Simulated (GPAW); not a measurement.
# TiS2 (P-3m1) in GPAW: electron localisation function with PW91

Aim: the electron localisation function of TiS2 with PW91.

Everything below comes from runs of GPAW 26.7.0. Logs are shortened: lines on timing, memory, paths and dates and some standing lists are left out, and cuts for length are marked. The log counts tension as positive stress, the text compression.

## Step 1: The structure

The structure is trigonal, space group P-3m1 (No. 164). Conventional cell: a = 3.412 Å, b = 3.412 Å, c = 5.695 Å, α = 90.00°, β = 90.00°, γ = 120.00°. Ti (site symmetry -3m) is surrounded by 6 S at 2.43 Å. S (site symmetry 3m) has 3 Ti at 2.43 Å as nearest neighbours.

## Step 2: Electron localisation function, PW91

The input, run.py:

```python
from ase.dft.bandgap import bandgap
from ase.io import read, write
from ase.units import Bohr, GPa
from gpaw import GPAW, PW, setup_paths
from gpaw.elf import elf_from_dft_calculation

setup_paths.insert(0, '.')

atoms = read('POSCAR')

calc = GPAW(mode=PW(600),
            xc='GGA_X_PW91+GGA_C_PW91',
            kpts={'size': (9, 9, 5), 'gamma': True},
            occupations={'name': 'fermi-dirac', 'width': 0.05},
            nbands=24,
            convergence={'density': 1e-05, 'energy': 1e-05},
            maxiter=150,
            txt='gpaw.txt')
atoms.calc = calc
energy = atoms.get_potential_energy()
forces = atoms.get_forces()
stress = atoms.get_stress()
calc.write('gs.gpw')
write('result.traj', atoms)
print(f'Energy: {energy:.6f} eV')
print('Forces (eV/A):')
print(forces.round(4))
print('Stress (GPa):', (stress / GPa).round(3))
print('Fermi level:', round(calc.get_fermi_level(), 4), 'eV')
print(f'Gap: {bandgap(calc)[0]:.4f} eV, direct: {bandgap(calc, direct=True)[0]:.4f} eV')

# fields on the real-space grid
write('density.cube', atoms, data=calc.get_pseudo_density() * Bohr**3)
write('potential.cube', atoms, data=calc.get_electrostatic_potential())
write('elf.cube', atoms, data=elf_from_dft_calculation(calc).data)
```

The input, POSCAR:

```
TiS2
1.0
    3.4120000000      0.0000000000      0.0000000000
   -1.7060000000      2.9548786777      0.0000000000
    0.0000000000      0.0000000000      5.6950000000
Ti S
1 2
Direct
    0.0000000000      0.0000000000      0.0000000000
    0.6666666667      0.3333333333      0.7500000000
    0.3333333333      0.6666666667      0.2500000000
```

Potentials or basis: PAW data sets generated in the run's folder for this functional, pw.

Started as:

```sh
$ gpaw-setup -f GGA_X_PW91+GGA_C_PW91 S Ti
$ OMP_NUM_THREADS=1 python run.py
```

gpaw.txt:

```text
__  _  _
 | _ |_)|_||  |
 |__||  | ||/\| - 26.7.0

Input parameters:
  mode=PW(ecut=600.0),
  convergence={'density': 1e-05, 'energy': 1e-05},
  kpts=MonkhorstPack(size=(9, 9, 5), gamma=True),
  maxiter=150,
  nbands=24,
  occupations=Occupations(name='fermi-dirac', width=0.05),
  xc=XC(name='GGA_X_PW91+GGA_C_PW91')

Diagonalizing LCAO Hamiltonian
Converting LCAO to pw mode

            S

         S

       Ti

Atoms  # Å, Bohr magnetons
|   | symbol |         x |        y |        z |    initial magnetic moments |
|---|--------|-----------|----------|----------|-----------------------------|
| 0 |     Ti |  0.000000 | 0.000000 | 0.000000 | ( 0.0000,  0.0000,  0.0000) |
| 1 |      S |  1.706000 | 0.984960 | 4.271250 | ( 0.0000,  0.0000,  0.0000) |
| 2 |      S | -0.000000 | 1.969919 | 1.423750 | ( 0.0000,  0.0000,  0.0000) |

Unit cell  # Å
| periodic |         x |        y |        z |  lengths |     angles |
|----------|-----------|----------|----------|----------|------------|
|      yes |  3.412000 | 0.000000 | 0.000000 | 3.412000 |  90.000000 |
|      yes | -1.706000 | 2.954879 | 0.000000 | 3.412000 |  90.000000 |
|      yes |  0.000000 | 0.000000 | 5.695000 | 5.695000 | 120.000000 |

Number of symmetries: 12
Symmetry operations  # r_c * U_cc + t_c -> r_c
|    | kind |            matrix            |
|----|------|------------------------------|
|  0 |  σ   |  1, 1, 0,  0,-1, 0,  0, 0, 1 |
|  1 |  S6  |  1, 1, 0, -1, 0, 0,  0, 0,-1 |
|  2 |  E   |  1, 0, 0,  0, 1, 0,  0, 0, 1 |
|  3 |  C2  |  1, 0, 0, -1,-1, 0,  0, 0,-1 |
|  4 |  C2  |  0, 1, 0,  1, 0, 0,  0, 0,-1 |
|  5 |  C3  |  0, 1, 0, -1,-1, 0,  0, 0, 1 |
|  6 |  S6  |  0,-1, 0,  1, 1, 0,  0, 0,-1 |
|  7 |  σ   |  0,-1, 0, -1, 0, 0,  0, 0, 1 |
|  8 |  σ   | -1, 0, 0,  1, 1, 0,  0, 0, 1 |
|  9 |  i   | -1, 0, 0,  0,-1, 0,  0, 0,-1 |
| 10 |  C3  | -1,-1, 0,  1, 0, 0,  0, 0, 1 |
| 11 |  C2  | -1,-1, 0,  0, 1, 0,  0, 0,-1 |

BZ-sampling:
  Number of BZ points: 405
  Number of IBZ points: 50

  Monkhorst-Pack size: [9, 9, 5]
  Monkhorst-Pack shift: [0, 0, 0]

K-points  # in reciprocal-cell coordinates
|     |                                coordinates |     weight |
|-----|--------------------------------------------|------------|
|   0 | (  0.00000000,   0.00000000,   0.00000000) | 0.00246914 |
|   1 | (  0.00000000,   0.00000000,   0.20000000) | 0.00493827 |
|   2 | (  0.00000000,   0.00000000,   0.40000000) | 0.00493827 |
|   3 | (  0.11111111,   0.00000000,  -0.40000000) | 0.01481481 |
|   4 | (  0.11111111,   0.00000000,  -0.20000000) | 0.01481481 |
|   5 | (  0.11111111,   0.00000000,   0.00000000) | 0.01481481 |
|   6 | (  0.11111111,   0.00000000,   0.20000000) | 0.01481481 |
|   7 | (  0.11111111,   0.00000000,   0.40000000) | 0.01481481 |
|   8 | (  0.22222222,  -0.11111111,   0.00000000) | 0.01481481 |
|   9 | (  0.22222222,  -0.11111111,   0.20000000) | 0.02962963 |
| ... |                                            |            |
|  49 | (  0.44444444,   0.44444444,   0.40000000) | 0.02962963 |

Plane wave coefficients: 1943
Cutoff: 600.0 eV

Spin-components: 1 (collinear spins)
Bands:           24
Projectors:      16
Spin-degeneracy: 2
Datatype:        complex128

Parallelization:
  kpt:    1
  domain: 1
  band:   1

Density:
  Valence electrons: 24.0
  Components: 1
  Grid points: [20 20 35]
  Charge: 0.0  # |e|

Potential:
  Grid points: [20 20 35]

species:
  Ti:
    name:    Titanium
    Z:       22.0
    valence: 12
    core:    10
    charge:  0.0  # [|e|]
    compensation charges:
      type: gauss
      rc: 0.38  # [Å]
      lmax: 2
    cutoffs:
      filter: 2.23  # [Å]
      core: 1.02  # [Å]
    projectors
    | kind |    occ | energy [eV] | rcut [Å] |
    |------|--------|-------------|----------|
    |   3s |  2.000 |     -62.631 |    1.270 |
    |   4s |  2.000 |      -4.507 |    1.270 |
    |   3p |  6.000 |     -38.905 |    1.058 |
    |   4p |  0.000 |      -1.503 |    1.058 |
    |   3d |  2.000 |      -4.320 |    1.058 |
    |    d |        |      22.891 |    1.058 |

    Using partial waves for Ti as LCAO basis

  S:
    name:    Sulfur
    Z:       16.0
    valence: 6
    core:    10
    charge:  0.0  # [|e|]
    compensation charges:
      type: gauss
      rc: 0.24  # [Å]
      lmax: 2
    cutoffs:
      filter: 1.77  # [Å]
      core: 1.66  # [Å]
    projectors
    | kind |    occ | energy [eV] | rcut [Å] |
    |------|--------|-------------|----------|
    |   3s |  2.000 |     -17.302 |    0.974 |
    |   3p |  4.000 |      -7.055 |    0.979 |
    |    s |        |       9.910 |    0.974 |
    |    p |        |      20.157 |    0.979 |
    |    d |        |       0.000 |    0.900 |

    Using partial waves for S as LCAO basis

Reference energy: -44955.141209  # eV

eigensolver:
  PPCG
  Converge bands: occupied
  niter=2

density mixing:
  MSR1-Mixer
  Pratt-step length: 0.05
  Maximum mixing coefficient: 0.75
  Old densities: 10
  SVD Regularization: 0.005
  Good broyden scale: 1.0
  Trust region scale: 1.0
  Backstep threshold: 4.0
  History deletion threshold: 6.0
  Fourier metric: weight=20.0, sigma=0.015

occupation numbers:
  Fermi-Dirac:
    width: 0.0500  # eV

poisson solver:
  ecut: 4800.0  # eV

xc functional:
  name: GGA_X_PW91+GGA_C_PW91 with 2 nearest neighbor stencil

convergence criteria:
- Maximum integral of absolute [dens]ity change: 1e-05 electrons / valence electron
- Maximum [total energy] change in last 3 cyles: 1e-05 eV / valence electron
- Maximum integral of absolute [eigenst]ate change: 4e-08 eV^2 / valence electron
maximum number of iterations: 150

SCF iterations
|iter     | |      energy | eigst |  dens |
|---------|-|-------------|-------|-------|
|iter:   1| |  -19.589643 | +0.09 |       |
|iter:   2| |  -19.320939 | -2.02 | -1.04 |
|iter:   3| |  -18.777753 | -1.54 | -1.11 |
|iter:   4| |  -18.786263 | -2.87 | -1.55 |
|iter:   5| |  -18.799589 | -3.18 | -1.77 |
|iter:   6| |  -18.790792 | -3.50 | -1.98 |
|iter:   7| |  -18.790358 | -4.85 | -2.72 |
|iter:   8| |  -18.790375 | -6.09 | -3.50 |
|iter:   9| |  -18.790371c| -7.48c| -4.13 |
|iter:  10| |  -18.790373c| -7.76c| -4.77 |
|iter:  11| |  -18.790373c| -8.22c| -5.44c|

Converged in 11 steps
Energy contributions relative to reference atoms: (reference = -44955.141209)

Energy contributions:
  Kinetic:          19.378564
  Coulomb:         -21.997507
  Zero:              0.269301
  External:          0.000000
  Xc:              -16.438203
  Entropy:          -0.005055
  Spinorbit:         0.000000
  ----------------------------
  Free energy:     -18.792900
  Extrapolated:    -18.790373

dipole moment: (-5.454627, -9.447691, -18.208734)  # |e|*Ang

Fermi level: 5.801
Eigenvalues  # (at kpt = [0.000, 0.000, 0.000])
| band index |      eig [eV] | occ [0-2] |
|------------|---------------|-----------|
|          0 |       -51.806 |     2.000 |
|        ... |               |           |
|          2 |       -28.037 |     2.000 |
|          3 |       -28.037 |     2.000 |
|          4 |        -7.948 |     2.000 |
|          5 |        -6.278 |     2.000 |
|          6 |         0.485 |     2.000 |
|          7 |         3.033 |     2.000 |
[... 8 lines left out ...]
|         16 |         9.224 |     0.000 |
|         17 |        11.875 |     0.000 |
|        ... |               |           |
|         23 |        18.214 |     0.000 |

No gap
No difference between direct/indirect transitions

Forces  # eV/Ang
|       x |       y |        z |
|---------|---------|----------|
| 0.00000 | 0.00000 |  0.00000 |  # Ti   0
| 0.00000 | 0.00000 |  0.10467 |  # S    1
| 0.00000 | 0.00000 | -0.10467 |  # S    2

Stress tensor  # eV/Ang^3
|        x |        y |         z |
|----------|----------|-----------|
| 0.000049 | 0.000000 |  0.000000 |
| 0.000000 | 0.000049 |  0.000000 |
| 0.000000 | 0.000000 | -0.004504 |

# Writing to gs.gpw (mode='')
```

Run time: 30 s. Hardware: 1 thread of AMD EPYC 7B13 (Zen 3), shared host; peak memory 0.2 GiB.

Results:

| Property | Result |
| --- | --- |
| Free energy | -18.7929 eV |
| Pressure | 0.2 GPa |
| Largest force | 0.105 eV/Å |
| Band gap on the k mesh | none (metal or under the smearing width) |

Forces on the atoms (eV/Å):
```
Ti   0.000  0.000  0.000
S    0.000  0.000  0.105
S    0.000  0.000 -0.105
```
